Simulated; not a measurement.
MnSe:

```xyz
2
Lattice="0.0000 2.9100 2.9100 2.9100 0.0000 2.9100 2.9100 2.9100 0.0000" Properties=species:S:1:pos:R:3 pbc="T T T"
Se    4.3650    4.3650    4.3650
Mn    0.0000    0.0000    0.0000
```

Base run:

```yaml
Program: an electronic-structure code
Functional: PBEsol
Potentials_or_basis: built-in PAW
Cutoff: "420 eV (not typed: the program's choice for these potentials)"
k_mesh: 8 × 8 × 8
Occupations: fermi-dirac, width 0.05 eV
Spin: collinear spin, ferromagnetic start
Starting_moments: "[0.0, 4.0] μB"
Hubbard_terms: Mn d U = 6 eV
```

Its results: band gap on the k mesh 0.84 eV, direct; pressure 5.0 GPa; net moment 5.00 μB per cell; site moments Se -0.00; Mn +4.47 μB.

Problem. The run is repeated on the same cell with these changes: hubbard terms from Mn d U = 6 eV to Mn d U = 3 eV. What comes out?

Solution. Band gap on the k mesh 0.62 eV, direct; pressure 3.0 GPa; net moment 5.00 μB per cell; site moments Se +0.04; Mn +4.38 μB.

Caveats: the magnetic or orbital state may not be the lowest; a cell with one magnetic atom can't hold antiferromagnetic order, which such compounds often take; the PAW data sets come from PBE, with cores solved anew for the run's functional, which leaves a small shift of forces and pressure; the density of states is complete only up to the lowest level of the last band computed.

A k mesh can miss the band edges.

Of two timed runs behind this (inputs of 2 atoms), the shorter took 4.7 s of wall time and the longer 4.9 s, on 2 threads of Intel Xeon 6975P-C (Granite Rapids). Launch command: `dft run input.yaml --threads 2 --pin off --max-ram 5632MiB --backend cpu --events-out ev --progress --plain --runs-dir out`. The hosts were shared with other jobs. The program was a development build.
